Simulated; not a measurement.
## Co on a Na site in NaCl

Method: DFT PBE, scalar-relativistic, plane waves, PAW. Run with 420 eV cutoff, 2×2×2 k-mesh, shifted by half a step, Gaussian smearing of 0.01 eV, collinear spin.

Host crystal, relaxed:

```
CELL_PARAMETERS angstrom
0.00000 2.84620 2.84620
2.84620 0.00000 2.84620
2.84620 2.84620 0.00000
ATOMIC_POSITIONS crystal
Na 0.00000 0.00000 0.00000
Cl 0.50000 0.50000 0.50000
```

Supercell of 32 atoms, rows in host cell vectors: 1 -3 1; -3 1 1; 1 1 -3. Atoms relax at the host's cell, keeping the symmetry that the supercell leaves at the site. The cell is small, so energies carry finite-size errors of tenths of an eV. The host's Kohn–Sham gap is 5.00 eV.

Defect: Co on a Na site, charge -1.

Command:

```bash
dft run input.yaml --threads 4 --pin off --max-ram 6144MiB --backend cpu --events-out ev --progress --plain --runs-dir out
```

The input:

```yaml
crystal:
  lattice:
    - [-5.6923955023, 5.6923955023, -5.6923955023]
    - [5.6923955023, -5.6923955023, -5.6923955023]
    - [-5.6923955023, -5.6923955023, 5.6923955023]
  atoms:
    - { symbol: Co, position: [0.0, 0.25, 0.75], spin: 3.0 }
    - { symbol: Na, position: [0.7535871324, 0.25, 0.9964128676] }
    - { symbol: Na, position: [0.5, 0.25, 0.25] }
    - { symbol: Na, position: [0.2464128676, 0.0035871324, 0.75] }
    - { symbol: Na, position: [0.2464128676, 0.25, 0.5035871324] }
    - { symbol: Na, position: [1.0, 1.0035871324, 0.9964128676] }
    - { symbol: Na, position: [0.7535871324, 0.0035871324, 0.2571742648] }
    - { symbol: Na, position: [0.5, 0.75, 0.75] }
    - { symbol: Na, position: [0.5071742648, 0.0035871324, 0.5035871324] }
    - { symbol: Na, position: [0.2464128676, 0.7428257352, 0.9964128676] }
    - { symbol: Na, position: [0.0, 0.75, 0.25] }
    - { symbol: Na, position: [0.7535871324, 0.4964128676, 0.75] }
    - { symbol: Na, position: [0.7535871324, 0.7571742648, 0.5035871324] }
    - { symbol: Na, position: [0.4928257352, 0.4964128676, 0.9964128676] }
    - { symbol: Na, position: [0.2464128676, 0.4964128676, 0.2428257352] }
    - { symbol: Na, position: [0.0, 0.4964128676, 0.5035871324] }
    - { symbol: Cl, position: [0.767073617, 0.25, 0.517073617] }
    - { symbol: Cl, position: [0.5, 0.25, 0.75] }
    - { symbol: Cl, position: [0.232926383, 0.25, -0.017073617] }
    - { symbol: Cl, position: [0.0, 0.017073617, 0.517073617] }
    - { symbol: Cl, position: [0.0, 0.25, 0.25] }
    - { symbol: Cl, position: [0.767073617, 0.017073617, 0.75] }
    - { symbol: Cl, position: [0.5, 0.0, 0.0] }
    - { symbol: Cl, position: [0.25, 0.75, 0.5] }
    - { symbol: Cl, position: [0.25, 0.0, 0.25] }
    - { symbol: Cl, position: [0.0, 0.75, 0.75] }
    - { symbol: Cl, position: [0.75, 0.75, 0.0] }
    - { symbol: Cl, position: [0.5, 0.5, 0.5] }
    - { symbol: Cl, position: [0.5, 0.75, 0.25] }
    - { symbol: Cl, position: [0.232926383, 0.482926383, 0.75] }
    - { symbol: Cl, position: [0.0, 0.482926383, -0.017073617] }
    - { symbol: Cl, position: [0.75, 0.5, 0.25] }
  host:
    lattice:
      - [0.0, 2.8461977512, 2.8461977512]
      - [2.8461977512, 0.0, 2.8461977512]
      - [2.8461977512, 2.8461977512, 0.0]
    atoms:
      - { symbol: Na, position: [0.0, 0.0, 0.0] }
      - { symbol: Cl, position: [0.5, 0.5, 0.5] }
total_charge: -1
basis:
  ecutwfc: 420
  xc_grid: 2
kpoints:
  mp_grid: { grid: [2, 2, 2], shift: [0.5, 0.5, 0.5] }
hamiltonian:
  xc: pbe
scf:
  occupations: { method: gaussian, width: 0.01 }
output:
  forces: true
  stress: false
  eigenvalues: true
  populations: true
  charged_corrections:
    defect_position: [0.0, 0.25, 0.75]
    epsilon: [[6.5369, 0.0, 0.0], [0.0, 6.5369, 0.0], [0.0, 0.0, 6.5369]]
  write_density: true
  write_potential: true
  elf: true
  volumetric_format: npy
magnetization:
  spin_polarized: true
relax:
  adjacent_minimum: "off"
  f_tol: 0.025
  max_steps: 45
```

From the output:

```
Warning: RAYON_NUM_THREADS=4 ignored (pool sized by the plan → 4); use --threads N
Crystal: 32 atoms, lattice volume = 737.811 Å³
Basis set: ecut = 420 eV, 14363 PW (Γ), exchange–correlation on 144×144×144 points (8 copies of the dense FFT grid, shifted against one another)
Bands: 166, of which v1, the nominal top of the filled ones, is band 133 counted from 1 (132 counted from 0)
Symmetry: 48 space group operations
Space group: Im-3m (ITA 229), of the structure as read, at distance tolerance 9.0e-5 Å
k-points: 2 of 8
relax step   1: F+E_penalty+E_count = -44741.80359718 eV  Δ(F+E_penalty+E_count) = +0.000e0 eV  max|allowed force component| = 7.631e-2 eV/Å  Δτ_max = 0.0000 Å
relax step   2: F+E_penalty+E_count = -44741.81250550 eV  Δ(F+E_penalty+E_count) = -8.908e-3 eV  max|allowed force component| = 5.503e-2 eV/Å  Δτ_max = 0.0194 Å
relax step   3: F+E_penalty+E_count = -44741.82212952 eV  Δ(F+E_penalty+E_count) = -9.624e-3 eV  max|allowed force component| = 2.242e-2 eV/Å  Δτ_max = 0.0445 Å
relax step   4: F+E_penalty+E_count = -44741.82541772 eV  Δ(F+E_penalty+E_count) = -3.288e-3 eV  max|allowed force component| = 1.611e-2 eV/Å  Δτ_max = 0.0296 Å
relax step   5: F+E_penalty+E_count = -44741.83440563 eV  Δ(F+E_penalty+E_count) = -8.988e-3 eV  max|allowed force component| = 2.683e-2 eV/Å  Δτ_max = 0.0740 Å
relax step   6: F+E_penalty+E_count = -44741.91241474 eV  Δ(F+E_penalty+E_count) = -7.801e-2 eV  max|allowed force component| = 7.036e-2 eV/Å  Δτ_max = 0.1877 Å
relax step   7: F+E_penalty+E_count = -44741.90224645 eV  Δ(F+E_penalty+E_count) = +1.017e-2 eV  max|allowed force component| = 9.962e-2 eV/Å  Δτ_max = 0.0831 Å
relax step   8: F+E_penalty+E_count = -44741.90358901 eV  Δ(F+E_penalty+E_count) = +8.826e-3 eV  max|allowed force component| = 5.732e-2 eV/Å  Δτ_max = 0.0416 Å
relax step   9: F+E_penalty+E_count = -44741.91872522 eV  Δ(F+E_penalty+E_count) = -6.310e-3 eV  max|allowed force component| = 2.095e-2 eV/Å  Δτ_max = 0.0203 Å
SCF converged after 8 iterations
Free energy (F): -44741.918725 eV
E sigma→0 (E₀):  -44741.918725 eV
Fermi energy:    5.997613 eV
```

The relaxation gained 0.12 eV in 9 steps. The run took 3 min on 4 threads of Arm Neoverse V1, with other jobs on the host, peak memory 2.4 GiB.